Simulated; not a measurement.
BaAu₂: strain energy, fitted

BaAu₂, P6/mmm, a = 4.838 Å, c = 4.202 Å. The structure is a COD entry; whether it is the stable form wasn't checked. The program: r2SCAN, PAW, 500 eV, Γ-centred 12×12×12 mesh on 3 atoms, Gaussian smearing 0.10 eV; no spin polarisation. Series: equal strain along all axes, cell held, atoms fixed by symmetry; x is the strain in per cent. y is the free energy over the unstrained cell, V0 = 28.388 Å³/atom.

| x (%) | y (meV/atom) |
| --- | --- |
| -6.0 | ? |
| -4.0 | 83.98 |
| -2.0 | 19.27 |
| 0.0 | 0.00 |
| 2.0 | 16.49 |
| 4.0 | 60.80 |
| 6.0 | 126.44 |

Q: Fit y = c2 x² + c3 x³ to the other rows, turn c2 into a modulus, and predict the missing energy.

A: Least squares on the rows shown. y = 4.5416 x² − 0.17298 x³. In eV per unit strain² c2 is 45.42; the stiffness is B for this strain (E = 9/2 B V0 ε², shape held): 2 × 45.42 × 160.2 / (9 × 28.388) = 57 GPa. At x = -6.0 the fit asked for gives 200.86 meV/atom. The run gave 206.03 meV/atom, so the fit is 5.17 meV/atom too low, 2.5 % of the span of the series, against an rms of 0.44 meV/atom on the fitted rows. The row lies outside the fitted range. With a term in x⁴ added, a fit to the same known rows predicts 204.68 meV/atom, so most of the miss is curvature that the known rows already hold.

Spin–orbit coupling is left out, which can shift energies with elements as heavy as these.

Cost: 7 runs of about 9.9 core-minutes in all, on Arm Neoverse N1 (shared hosts).